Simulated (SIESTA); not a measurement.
Crystal: SiO2.

```xyz
9
Lattice="4.9150 0.0000 0.0000 -2.4575 4.2565 0.0000 0.0000 0.0000 5.4313" Properties=species:S:1:pos:R:3 pbc="T T T"
Si    2.3047    0.0000    1.8104
Si   -1.1523    1.9959    3.6209
Si    1.3051    2.2606    0.0000
O     2.7648    2.4969    4.7892
O     3.2374    0.6137    2.9788
O     1.3702    1.1459    1.1683
O    -1.0873    3.1105    2.4525
O     0.7800    3.6428    0.6421
O     0.3073    1.7596    4.2630
```

The cell comes from a database or a generator and needn't be the stable form of this composition.

Base run:

```yaml
Program: SIESTA 5.4.2
Functional: vdW-DF2
Potentials_or_basis: PseudoDojo 0.4 standard (PBE files)
Basis: DZP (energy shift 0.003 Ry)
Grid_cutoff: 800 Ry
Energy_shift: 0.003 Ry
k_mesh: 6 × 6 × 5
Occupations: fermi-dirac, width 0.05 eV
Spin: no spin polarisation
```

Its results: band gap on the k mesh 6.01 eV, indirect (least direct gap 6.31 eV); pressure 11.0 GPa; largest force 0.835 eV/Å.

Question: After a change of settings the same cell gave: band gap on the k mesh 6.02 eV, indirect (least direct gap 6.33 eV); pressure 7.1 GPa; largest force 0.729 eV/Å. Which change was it?
A. functional from vdW-DF2 to VV10
B. functional from vdW-DF2 to optB88-vdW
C. functional from vdW-DF2 to vdW-DF-C09
D. functional from vdW-DF2 to vdW-DF

Answer: B.

Caveats: the potentials were made for another functional, which shifts forces and pressure; an odd mesh through Γ misses points on the zone boundary, where band edges often lie; the basis of atomic orbitals isn't converged, which shifts pressures, moduli and gaps.

Runs at the PBE level aren't shown here.

Cost: 6 timed runs behind this (inputs of 9 atoms) needed 2.8 to 3.4 min of wall time each (median 3.1 min), on one thread of Arm Neoverse V1. Among them: VV10 single point, 2.8 min; optB88-vdW single point, 3 min; vdW-DF-C09 single point, 3.1 min; vdW-DF single point, 3.1 min; vdW-DF2 single point, 3.4 min. Launch command of the longest: `siesta SiO2.fdf > SiO2.out 2>&1`. Each time covers all that its run computed. The hosts were shared with other jobs, which can slow a run.
